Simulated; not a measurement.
# InSe (R3m): a series of runs, part 3 of 3

Earlier steps stand in the parts before.

## 4. Single point, PBE

The input, input.yaml:

```yaml
crystal:
  lattice:
    - [2.0, 1.1547005384, 8.44]
    - [-2.0, 1.1547005384, 8.44]
    - [0.0, -2.3094010768, 8.44]
  atoms:
    - { symbol: In, position: [0.8886, 0.8886, 0.8886] }
    - { symbol: In, position: [0.0, 0.0, 0.0] }
    - { symbol: Se, position: [0.1719, 0.1719, 0.1719] }
    - { symbol: Se, position: [0.3835, 0.3835, 0.3835] }
hamiltonian:
  xc: pbe
  pseudopotentials: { kind: paw }
kpoints:
  mp_grid: { grid: [8, 8, 8] }
scf:
  occupations: { method: gaussian, width: 0.012 }
output:
  forces: true
  stress: true
  eigenvalues: true
```

Potentials or basis: built-in PAW.

The run is started by

```bash
> dft run input.yaml --threads 2 --pin off --max-ram 5632MiB --backend cpu --events-out ev --progress --plain --runs-dir out
```

What it wrote:

```text
Warning: RAYON_NUM_THREADS=2 ignored (pool sized by the plan → 2); use --threads N
basis.fft_grid_basis auto: the FFT boxes are laid along the combinations [[1, 0, -1], [0, 1, -1], [0, 0, 1]] of the cell's own vectors, 4.000, 4.000 and 8.750 Å long. The dense box has 27×27×60 points. Along the cell's own vectors, as sized, it would have 60×60×60, 4.94 times as many. Of the 6 symmetry operations that the crystal satisfies within crystal.symmetry.tolerance (time reversal apart; of a slab, those that keep its plane) the dense box along the cell's own vectors carries 6, and the one as laid loses 4 of those. basis.fft_grid_basis: typed keeps the cell's own vectors: state it where this run's energies or levels are differenced outside the engine with another run's, or held beside a run that keeps those vectors.
Engine: dft, x86_64-unknown-linux-gnu
Pseudopotentials: kind: paw
Pseudopotential: In, paw, valence charge 13, recommended cutoff 420 eV (normal), In.paw
Pseudopotential: Se, paw, valence charge 16, recommended cutoff 420 eV (normal), Se.paw
Functional definition: PBE
  parameter kappa = 0.804
  parameter beta = 0.06672455060314922
  exchange = pbe_x(kappa = kappa, mu = beta*pi^2/3)
  correlation = pbe_c(beta = beta)
Crystal: 4 atoms, lattice volume = 116.948 Å³
Basis set: ecut = 420 eV, 2309 PW (Γ), FFT grids on a1−a3, a2−a3, a3, exchange–correlation on 54×54×120 points (8 copies of the dense FFT grid, shifted against one another)
Bands: 35, of which v1, the nominal top of the filled ones, is band 29 counted from 1 (28 counted from 0)
Symmetry: 6 space group operations
Space group: R3m (ITA 160), of the structure as read, at distance tolerance 4.9e-5 Å
k-points: 65 of 512 (time reversal used)
Non-local potential: In, projectors of the file, l = 0: 2, l = 1: 2, l = 2: 2, l = 3: 2
Non-local potential: Se, projectors of the file, l = 0: 2, l = 1: 2, l = 2: 3, l = 3: 1
PAW form: soft (Blöchl's): semilocal exchange-correlation on the pseudo side does not see the compensation charge
PAW one-centre angular grid: In, 590 points (default); XC on 64 Gauss nodes
PAW one-centre angular grid: Se, 590 points (default); XC on 64 Gauss nodes
Initial density: superposition of atomic densities (neutral atoms: chi_scale 0, normalization atom), corrected by the library's trained network
Initial wavefunctions: pseudopotential atomic-orbital guess
Functional: x = pbe(κ = 0.804, μ = 0.2195149727645171), c = pbe(β = 0.06672455060314922)
SCF iter   1: F=—  HF=-22135.870664 eV  |F-HF|=—  |Δ(HF+E_count)|=         —  Δρ=1.72e-3  dr2=1.06e-2  ethr=1.77e-3  ⟨swp⟩=6.9  Hψ=9489  notcnv=0
preconditioner: auto → Resta (q_TF=auto, 2.427 Å⁻¹)  ε∞=3.3  [insulator: Δε(μ)=0.436 eV  Ē_g=13.996 eV  σ=0.012 eV  W_gap=1.00  n_scr=30 (ndim 8)  ℏωp=21.2 eV  f_vac=0.086  D(μ)=0.00/eV (n_scr^D=0)  ε∞_Penn≈3.3]
SCF iter   2: F=—  HF=-22135.866602 eV  |F-HF|=—  |Δ(HF+E_count)|=   4.06e-3  Δρ=7.75e-4  dr2=6.06e-4  ethr=1.84e-5  ⟨swp⟩=2.9  Hψ=4419  notcnv=0  defer=76
SCF iter   3: F=—  HF=-22135.866628 eV  |F-HF|=—  |Δ(HF+E_count)|=   2.61e-5  Δρ=3.80e-4  dr2=1.59e-4  ethr=1.04e-6  ⟨swp⟩=2.0  Hψ=3481  notcnv=0  defer=11
automatic band count: iteration 3 solves 34 bands in place of 35: the levels show a gap, and the empty bands left out lie too high to hold charge; the band table lists the bands solved (type scf.n_extra_bands for more)
SCF iter   4: F=—  HF=-22135.866721 eV  |F-HF|=—  |Δ(HF+E_count)|=   9.28e-5  Δρ=1.10e-4  dr2=1.70e-5  ethr=2.74e-7  ⟨swp⟩=2.2  Hψ=2978  notcnv=0  defer=11
SCF iter   5: F=—  HF=-22135.866724 eV  |F-HF|=—  |Δ(HF+E_count)|=   2.31e-6  Δρ=2.69e-5  dr2=1.73e-6  ethr=2.93e-8  ⟨swp⟩=2.0  Hψ=4084  notcnv=0  defer=11
SCF iter   6: F=—  HF=-22135.866725 eV  |F-HF|=—  |Δ(HF+E_count)|=   1.23e-6  Δρ=8.76e-6  dr2=1.25e-7  ethr=2.99e-9  ⟨swp⟩=2.0  Hψ=4084  notcnv=0  defer=11
SCF iter   7: F=-22135.866725 eV  HF=-22135.866725 eV  |F-HF|=5.53e-9  |Δ(HF+E_count)|=   1.99e-7  Δρ=2.12e-6  dr2=5.82e-9  ethr=1.72e-10  ⟨swp⟩=5.5  Hψ=7789  notcnv=0
SCF 1 converged in 7 iterations: F = -22135.866725 eV  dr2 = 5.82e-9
SCF converged after 7 iterations
Free energy (F): -22135.866725 eV
Harris-Foulkes:  -22135.866725 eV  (|F-HF|=5.53e-9)
Internal energy: -22135.866725 eV  (E = F + TS)
E sigma→0 (E₀):  -22135.866725 eV
Fermi energy:    7.500397 eV
--- Per-component energies (eV) ---
  E_band       = -912.716114
  E_kinetic    = 723.453278
  E_local      = -7917.558803  (includes V_loc(G=0)·N_el)
  E_nonlocal   = -457.102103
  E_hartree    = 3651.301593
  E_xc         = -639.046421
  E_vxc        = -394.939769  (∫ρ·V_xc dr)
  E_paw        = -12132.709297  (= ΣΔE_a)
  E_vpaw       = -169.173017  (= ΣTr[D̂ρ^β])
  E_aug_tail   = -0.001156  (compensation charges beyond the density's cutoff)
  E_ewald      = -5364.203816
  E_smearing   = -0.000000  (= −TS)
  E_closure    = -0.000000  (closes the sum)
  Σ components = -22135.866725   (vs F -22135.866725, Δ=0.00e0)
--- Forces (eV/Å), atoms counted from 1 ---
  atom   1  In     0.00000000    -0.00000000     0.36503967
  atom   2  In     0.00000000     0.00000000    -0.34950403
  atom   3  Se     0.00000000     0.00000000    -0.25774571
  atom   4  Se     0.00000000    -0.00000000     0.24220314
  max |Σ_I F_I| component: 6.93e-6 eV/Å
--- Stress (GPa, compression-positive) ---
        3.147728       0.000000       0.000000
        0.000000       3.147728      -0.000000
        0.000000      -0.000000       1.952734
  P = ⅓ Tr σ = 2.7494 GPa (27.494 kbar)
--- Band table (eV; the first three rows and the last of 65) ---
  k-point 0: bands = ["-40.1872", "-40.1872", "-40.1790", "-40.1790", "-40.1580", "-40.1580", "-40.1513", "-40.1513", "-40.1471", "-40.1409", "-7.4962", "-7.3268", "-7.3268", "-7.2545", "-7.2545", "-7.2315", "-7.2315", "-7.0646", "-7.0646", "-7.0617", "-6.2777", "-5.8781", "0.9893", "3.8415", "5.7711", "5.9754", "5.9754", "6.0684", "6.0684", "8.9779", "9.3883", "11.6843", "11.6843", "12.4647"]
  k-point 1: bands = ["-40.1872", "-40.1872", "-40.1790", "-40.1790", "-40.1580", "-40.1580", "-40.1513", "-40.1513", "-40.1470", "-40.1409", "-7.5024", "-7.3822", "-7.3231", "-7.3221", "-7.2432", "-7.2357", "-7.2246", "-7.0993", "-7.0659", "-7.0035", "-6.1010", "-5.7311", "1.1018", "3.5703", "4.9890", "5.5897", "5.7789", "5.9031", "6.1730", "9.3195", "10.0693", "10.9857", "11.8361", "12.1210"]
  k-point 2: bands = ["-40.1872", "-40.1871", "-40.1790", "-40.1789", "-40.1580", "-40.1580", "-40.1514", "-40.1513", "-40.1470", "-40.1408", "-7.5602", "-7.4431", "-7.4302", "-7.3185", "-7.2458", "-7.2161", "-7.2032", "-7.1163", "-7.0688", "-6.9523", "-5.6824", "-5.3741", "1.2978", "2.7979", "3.8057", "5.2390", "5.3869", "5.5232", "6.2778", "9.3111", "9.4837", "11.3338", "11.5275", "12.0502"]
  k-point 64: bands = ["-40.1872", "-40.1872", "-40.1790", "-40.1790", "-40.1580", "-40.1580", "-40.1513", "-40.1513", "-40.1471", "-40.1409", "-7.4959", "-7.3270", "-7.3270", "-7.2544", "-7.2544", "-7.2315", "-7.2315", "-7.0706", "-7.0645", "-7.0645", "-6.1355", "-6.0273", "1.3378", "2.9477", "5.9076", "5.9076", "6.1426", "6.1426", "7.2794", "7.7214", "9.4493", "11.6020", "11.6020", "12.9028"]
```

Wall time 18 s (2 threads of Intel Xeon at 2.50GHz (Skylake/Cascade Lake), shared host); peak memory 0.51 GiB.

Results:

```
Free energy            : -22135.8667 eV
Pressure               : 2.7 GPa
Largest force          : 0.365 eV/Å
Band gap on the k mesh : 0.44 eV, direct
```

Forces in eV/Å, atoms in the order of the input:
```
In   0.000  0.000  0.365
In   0.000  0.000 -0.350
Se   0.000  0.000 -0.258
Se   0.000  0.000  0.242
```

Caveat: spin-orbit coupling is left out, which moves the levels of the heavy elements.

## 5. Relaxation of cell and atoms, PBE+D3(BJ)

input.yaml, as its differences from that of step 4:

```diff
@@ -13,2 +13,3 @@
   pseudopotentials: { kind: paw }
+  dispersion: d3bj
 kpoints:
@@ -16,3 +17,3 @@
 scf:
-  occupations: { method: gaussian, width: 0.012 }
+  occupations: { method: fermi_dirac, width: 0.05 }
 output:
@@ -20,2 +21,5 @@
   stress: true
-  eigenvalues: true
+relax:
+  f_tol: 0.01
+  max_steps: 40
+  cell: { stress_tol: 0.05 }
```

The run is started by

```bash
> dft run input.yaml --threads 2 --pin off --max-ram 5632MiB --backend cpu --events-out ev --progress --plain --runs-dir out
```

Wall time 1.7 min (2 threads of Intel Xeon at 2.50GHz (Skylake/Cascade Lake), shared host); peak memory 0.54 GiB.

Results (log left out):

```
Free energy                            : -22137.0828 eV
Relaxed volume                         : 29.32 Å³/atom
Relaxed cell                           : a = 8.623 Å, b = 8.623 Å, c = 8.623 Å, α = 27.09°, β = 27.09°, γ = 27.09°
Space group after relaxing (to 0.05 Å) : R3m (No. 160)
Energy gained by relaxing              : 4.4 meV/atom
Ionic steps                            : 5
Pressure after relaxing                : 0.0 GPa
Largest force after relaxing           : 0.006 eV/Å
```

Forces on the atoms (eV/Å):
```
In   0.000  0.000 -0.002
In   0.000  0.000  0.003
Se   0.000  0.000 -0.006
Se   0.000  0.000  0.005
```

Step by step:
```tsv
step	energy change (eV)	largest force (eV/Å)	volume (Å³)
1	0.0000	0.3707	116.95
2	-0.0164	0.0035	117.66
3	-0.0173	0.0144	117.20
4	-0.0174	0.0059	117.29
5	-0.0175	0.0057	117.29
```

Final structure:
```xyz
4
Lattice="2.0195 1.1659 8.3019 -2.0195 1.1659 8.3019 0.0000 -2.3319 8.3019" Properties=species:S:1:pos:R:3 pbc="T T T"
In    0.0000    0.0000   22.1224
In    0.0000    0.0000    0.0093
Se    0.0000    0.0000    4.2384
Se    0.0000    0.0000    9.5935
```

Caveat: the plane-wave basis is chosen anew once the cell has moved, so the energies of steps on either side of that aren't comparable.

## 6. Relaxation of cell and atoms, PBE+D4

input.yaml, as its differences from that of step 5:

```diff
@@ -13,3 +13,3 @@
   pseudopotentials: { kind: paw }
-  dispersion: d3bj
+  dispersion: d4
 kpoints:
```

Potentials or basis: built-in PAW.

The run is started by

```bash
> dft run input.yaml --threads 2 --pin off --max-ram 5632MiB --backend cpu --events-out ev --progress --plain --runs-dir out
```

It took 1.7 min on 2 threads of Intel Xeon at 2.50GHz (Skylake/Cascade Lake), shared host; peak memory 0.53 GiB.

The run converged. Its results:

```
Free energy                            : -22137.1854 eV
Relaxed volume                         : 29.21 Å³/atom
Relaxed cell                           : a = 8.601 Å, b = 8.601 Å, c = 8.601 Å, α = 27.14°, β = 27.14°, γ = 27.14°
Space group after relaxing (to 0.05 Å) : R3m (No. 160)
Energy gained by relaxing              : 4.5 meV/atom
Ionic steps                            : 5
Pressure after relaxing                : 0.0 GPa
Largest force after relaxing           : 0.006 eV/Å
```

Forces in eV/Å, atoms in the order of the input:
```
In   0.000  0.000 -0.003
In   0.000  0.000  0.004
Se   0.000  0.000 -0.006
Se   0.000  0.000  0.005
```

The path:
```csv
step,energy change (eV),largest force (eV/Å),volume (Å³)
1,0.0000,0.3750,116.95
2,-0.0170,0.0059,117.28
3,-0.0181,0.0180,116.70
4,-0.0182,0.0057,116.84
5,-0.0182,0.0057,116.84
```

Final structure:
```
In Se
1.0
     2.01840    1.16532    8.27917
    -2.01840    1.16532    8.27917
     0.00000   -2.33064    8.27917
In Se
2 2
Direct
  0.88814 0.88814 0.88814
  0.00048 0.00048 0.00048
  0.16990 0.16990 0.16990
  0.38548 0.38548 0.38548
```

Caveat: the plane-wave basis is chosen anew once the cell has moved, so the energies of steps on either side of that aren't comparable.

## 7. The runs side by side

| task | level | cell | smearing | gap on the mesh (eV) | pressure (GPa) | relaxed volume (Å³/atom) | largest force (eV/Å) |
| --- | --- | --- | --- | --- | --- | --- | --- |
| relaxation of cell and atoms | revPBE+D4 | relaxed | fermi-dirac 0.05 eV | 0.37 | 0.0 | 28.85 | - |
| relaxation of cell and atoms | BLYP | relaxed | fermi-dirac 0.05 eV | 0.80 | 0.0 | 42.27 | 0.01 |
| single point | PBE | as given | gaussian 0.012 eV | 0.44 | 2.7 | - | 0.37 |
| relaxation of cell and atoms | PBE+D3(BJ) | relaxed | fermi-dirac 0.05 eV | - | 0.0 | 29.32 | 0.01 |
| relaxation of cell and atoms | PBE+D4 | relaxed | fermi-dirac 0.05 eV | - | 0.0 | 29.21 | 0.01 |

Alike in all rows: potentials or basis built-in PAW; no spin polarisation; k mesh 8 × 8 × 8; cutoff (eV) 420.

Caveats: the plane-wave basis is chosen anew once the cell has moved, so the energies of steps on either side of that aren't comparable (some runs); spin-orbit coupling is left out, which moves the levels of the heavy elements (some runs); the PAW data sets come from PBE, with cores solved anew for the run's functional, which leaves a small shift of forces and pressure (some runs); the volume moved by over 15 % (some runs); the volume moved by +45 % from the deposited cell, more than functionals usually miss (some runs).

Total energies depend on the potentials used, so only differences within one code and one set of settings carry meaning.

## 8. How close it comes

Step 4. A measured gap of InSe is 1.25 eV (300 K; “The Interaction of Hydrogen with the van der Waals Crystal γ-InSe”, 2020, pmc:7321205); the calculated 0.44 eV misses it by -0.81 eV. Spin-orbit coupling on In, Se is left out. The value is that of PBE on a finite k mesh, which can miss the band edges, without temperature or zero-point motion. Semilocal functionals fall short of measured gaps as a rule.
